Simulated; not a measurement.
Input and command of a calculation (plane waves; scalar-relativistic PAW potentials unless the input names others):

```yaml
crystal:
  lattice:
    - [3.0950015872, 2.9e-09, 0.0]
    - [-1.5475007961, 2.6803499978, 0.0]
    - [0.0, 0.0, 15.1865709603]
  atoms:
    - { symbol: Si, position: [0.3333333333, 0.6666666667, 0.832992701] }
    - { symbol: Si, position: [0.6666666667, 0.3333333333, 0.332992701] }
    - { symbol: Si, position: [0.6666666667, 0.3333333333, 0.6665012399] }
    - { symbol: Si, position: [0.3333333333, 0.6666666667, 0.1665012399] }
    - { symbol: Si, position: [0.0, 0.0, 0.4997230254] }
    - { symbol: Si, position: [0.0, 0.0, 0.9997230254] }
    - { symbol: C, position: [0.0, 0.0, 0.8743713552] }
    - { symbol: C, position: [0.0, 0.0, 0.3743713552] }
    - { symbol: C, position: [0.3333333333, 0.6666666667, 0.7079991939] }
    - { symbol: C, position: [0.6666666667, 0.3333333333, 0.2079991939] }
    - { symbol: C, position: [0.6666666667, 0.3333333333, 0.5415134846] }
    - { symbol: C, position: [0.3333333333, 0.6666666667, 0.0415134846] }
basis:
  ecutwfc: 420
kpoints:
  mp_grid: { grid: [12, 12, 2] }
hamiltonian:
  xc: pbe
  hubbard: { sites: [{ species: Si, l: p, u_eff: 40.0 }] }
scf:
  occupations: { method: gaussian, width: 0.02 }
  max_iter: 100
output:
  forces: true
  eigenvalues: true
  stress: true
```

```bash
dft run input.yaml --threads 4 --pin off --max-ram 8192MiB --backend cpu --events-out ev --progress --plain --runs-dir out
```

Abridged log:
```
Si: projections on atomic orbitals take those of the free atom [Ne] 3s2 3p2, of charge +0.00 (hamiltonian.pseudopotentials.projection_atoms); the dataset's partial waves leave at most 6.1e-8 of an orbital's norm unspanned inside its sphere
C: projections on atomic orbitals take those of the free atom [He] 2s2 2p2, of charge +0.00 (hamiltonian.pseudopotentials.projection_atoms); the dataset's partial waves leave at most 3.7e-9 of an orbital's norm unspanned inside its sphere
Pseudopotentials: kind: paw
Pseudopotential: Si, paw, valence charge 4, recommended cutoff 420 eV (normal)
Pseudopotential: C, paw, valence charge 4, recommended cutoff 420 eV (normal)
Functional definition: PBE
Crystal: 12 atoms, lattice volume = 125.983 Å³
Basis set: ecut = 420 eV, 2451 PW (Γ), exchange–correlation on 48×48×216 points (8 copies of the dense FFT grid, shifted against one another)
Bands: 36, of which v1, the nominal top of the filled ones, is band 24 counted from 1 (23 counted from 0)
Symmetry: 12 space group operations
Space group: P63mc (ITA 186), of the structure as read, at distance tolerance 5.0e-5 Å
k-points: 38 of 288
Initial density: superposition of atomic densities (chi_scale 0.1, normalization cell, long waves of neutral atoms under a Hubbard term (reshape's long-wave potential 0.00 eV rms, cloud 1.87 Å wide))
Initial wavefunctions: pseudopotential atomic-orbital guess
Functional: x = pbe(κ = 0.804, μ = 0.21951497), c = pbe(β = 0.06672455)
SCF iter   1: F=—  HF=-5200.672211 eV  |F-HF|=—  |Δ(HF+E_count)|=         —  Δρ=2.16e-1  dr2=7.21e1  ethr=3.10e-3  ⟨swp⟩=9.1  Hψ=8300  notcnv=0  defer=28
SCF iter   2: F=—  HF=-5188.836037 eV  |F-HF|=—  |Δ(HF+E_count)|=    1.18e1  Δρ=4.32e-2  dr2=1.51e0  ethr=3.10e-3  ⟨swp⟩=5.4  Hψ=4875  notcnv=0  defer=203
SCF iter   3: F=—  HF=-5193.711087 eV  |F-HF|=—  |Δ(HF+E_count)|=    4.88e0  Δρ=1.89e-2  dr2=5.13e-1  ethr=3.10e-3  ⟨swp⟩=4.7  Hψ=3273  notcnv=0  defer=203
SCF iter   4: F=—  HF=-5197.024465 eV  |F-HF|=—  |Δ(HF+E_count)|=    3.31e0  Δρ=7.05e-3  dr2=1.83e-1  ethr=1.07e-3  ⟨swp⟩=6.3  Hψ=4674  notcnv=0  defer=223
SCF iter   5: F=—  HF=-5197.116233 eV  |F-HF|=—  |Δ(HF+E_count)|=   9.18e-2  Δρ=9.27e-3  dr2=5.05e-1  ethr=3.81e-4  ⟨swp⟩=6.0  Hψ=3929  notcnv=0  defer=225  recentre
SCF iter   6: F=—  HF=-5197.005014 eV  |F-HF|=—  |Δ(HF+E_count)|=   1.11e-1  Δρ=8.48e-4  dr2=9.08e-4  ethr=3.81e-4  ⟨swp⟩=5.6  Hψ=3534  notcnv=0  defer=225
SCF iter   7: F=—  HF=-5197.005715 eV  |F-HF|=—  |Δ(HF+E_count)|=   7.01e-4  Δρ=2.54e-4  dr2=1.36e-4  ethr=1.89e-6  ⟨swp⟩=3.6  Hψ=3354  notcnv=0  defer=220
SCF iter   8: F=—  HF=-5197.005736 eV  |F-HF|=—  |Δ(HF+E_count)|=   2.09e-5  Δρ=1.20e-4  dr2=3.58e-5  ethr=2.83e-7  ⟨swp⟩=3.2  Hψ=2734  notcnv=0  defer=220
SCF iter   9: F=—  HF=-5197.005745 eV  |F-HF|=—  |Δ(HF+E_count)|=   9.36e-6  Δρ=5.79e-5  dr2=8.51e-6  ethr=7.46e-8  ⟨swp⟩=3.1  Hψ=2743  notcnv=0  defer=220
SCF iter  10: F=—  HF=-5197.005747 eV  |F-HF|=—  |Δ(HF+E_count)|=   1.81e-6  Δρ=1.60e-5  dr2=4.87e-7  ethr=1.77e-8  ⟨swp⟩=2.4  Hψ=2300  notcnv=0  defer=220
SCF iter  11: F=-5197.005748 eV  HF=-5197.005748 eV  |F-HF|=3.24e-8  |Δ(HF+E_count)|=   8.87e-7  Δρ=5.63e-6  dr2=4.12e-8  ethr=2.08e-10  ⟨swp⟩=23.7  Hψ=13538  notcnv=0
SCF 1 converged in 11 iterations: F = -5197.005748 eV  dr2 = 4.12e-8
SCF converged after 11 iterations
Free energy (F): -5197.005748 eV
Harris-Foulkes:  -5197.005748 eV  (|F-HF|=3.24e-8)
Internal energy: -5197.005748 eV  (E = F + TS)
E sigma→0 (E₀):  -5197.005748 eV
Fermi energy:    13.241986 eV
--- Forces (eV/Å), atoms counted from 1 ---
  atom   1  Si     0.00000000     0.00000000     0.62215285
  atom   2  Si     0.00000000     0.00000000     0.62215285
  atom   3  Si     0.00000000     0.00000000     0.10653328
  atom   4  Si     0.00000000     0.00000000     0.10653328
  atom   5  Si     0.00000000     0.00000000    -0.02472806
  atom   6  Si     0.00000000     0.00000000    -0.02472806
  atom   7  C      0.00000000     0.00000000    -0.25209363
  atom   8  C      0.00000000     0.00000000    -0.25209363
  atom   9  C      0.00000000     0.00000000    -0.05088483
  atom  10  C      0.00000000     0.00000000    -0.05088483
  atom  11  C      0.00000000     0.00000000    -0.40157857
  atom  12  C      0.00000000     0.00000000    -0.40157857
--- Stress (GPa, compression-positive) ---
       38.810398       0.000000       0.000000
        0.000000      38.810398       0.000000
        0.000000       0.000000      34.430314
  P = ⅓ Tr σ = 37.3504 GPa (373.504 kbar)
Occupation matrices written to <dir>
```

Problem. What should be changed?

Solution. The fault is an enormous or negative U (hamiltonian.hubbard: not typed → {"sites": [{"species": "Si", "l": "p", "u_eff": 40.0}]}, the first being the value of the sound run). Setting it back cures it. The run converged all the same, with an energy at zero smearing 10.5 eV/atom above the reference's (the Hamiltonian itself differs), pressure 37.35 GPa, largest force 0.622 eV/Å, gap on the mesh 2.66 eV, so convergence alone doesn't show that an input is right. A reference run on usual settings, whose relaxation ended at this geometry, converged, and the end of its own relaxation has pressure 0.00 GPa, largest force 0.000 eV/Å, gap on the mesh 2.03 eV.

Time: 18 s on 4 threads of Arm Neoverse N1, on a shared host, peak memory 0.54 GiB.